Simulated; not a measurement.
MoS2: the effect of functional

The system is MoS2.

```
CELL_PARAMETERS angstrom
1.58000 0.91221 6.15000
-1.58000 0.91221 6.15000
0.00000 -1.82443 6.15000
ATOMIC_POSITIONS crystal
Mo 0.00000 0.00000 0.00000
S 0.41700 0.41700 0.41700
S 0.25000 0.25000 0.25000
```

Measurements of this composition are mostly on another form, of space group No. 194.

Alike in all runs:

- Program: an electronic-structure code
- Task: band structure
- Potentials or basis: all-electron LAPW, scalar-relativistic
- Cutoff: 246 eV (chosen from the basis error)
- Basis error allowed: 0.002 eV/atom
- k mesh: 10 × 10 × 10
- Occupations: fermi-dirac, width 0.05 eV
- Spin: no spin polarisation

```csv
functional,gap on the mesh (eV),pressure (GPa),largest force (eV/Å)
PBE,0.96,5.4,0.52
LDA,?,?,?
PBEsol,0.91,0.4,0.26
r2SCAN,1.06,4.2,0.36
```

**Question.** What does the run with functional LDA give?

**Answer.** gap on the mesh 0.88 eV; pressure -2.4 GPa; largest force 0.09 eV/Å.

A k mesh can miss the band edges.

Time and hardware: 4 timed runs behind this (inputs of 3 atoms) took 52 to 65 s of wall time each, on 2 threads of Intel Xeon at 2.7 GHz. The hosts were shared with other jobs. The program was a development build.
